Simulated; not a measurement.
Starting structure of a cell relaxation (symmetry kept):

```
In Ga P
1.0
     2.02737    1.17050    6.63434
    -2.02737    1.17050    6.63434
     0.00000   -2.34101    6.63434
In Ga P
1 1 2
Direct
  0.50025 0.50025 0.50025
  0.00022 0.00022 0.00022
  0.11958 0.11958 0.11958
  0.62996 0.62996 0.62996
```

Level of theory: DFT r2SCAN, scalar-relativistic, plane waves, PAW.

Cutoff 500 eV; k points 12×12×12 on the computed 4-atom cell (Γ-centred); Gaussian smearing, width 0.02 eV; no spin polarisation.

What does it relax to?

The volume goes down by 0.64 Å³/atom to 22.98 Å³/atom, and the energy falls by 4.0 meV/atom. Final structure:
```yaml
crystal:
  lattice:
    - [2.00689, 1.15868, 6.58823]
    - [-2.00689, 1.15868, 6.58823]
    - [0.00000, -2.31736, 6.58823]
  atoms:
    - { symbol: In, position: [0.50061, 0.50061, 0.50061] }
    - { symbol: Ga, position: [0.00024, 0.00024, 0.00024] }
    - { symbol: P, position: [0.11930, 0.11930, 0.11930] }
    - { symbol: P, position: [0.62985, 0.62985, 0.62985] }
```

Course of the relaxation (steps run on the plane waves of an earlier cell, and the basis is chosen afresh near the end, so energy and pressure can step there; trial steps that raised the energy were taken back; energies are free energies):

```tsv
step	E − E_final (meV/atom)	largest force component (eV/Å)	P (GPa)	V (Å³/atom)
1	4.0	0.049	-1.94	23.62
2	0.2	0.137	0.12	22.95
3	-0.1	0.032	0.02	22.97
4	-0.1	0.001	0.00	22.98
5	0.0	0.001	-0.01	22.98
```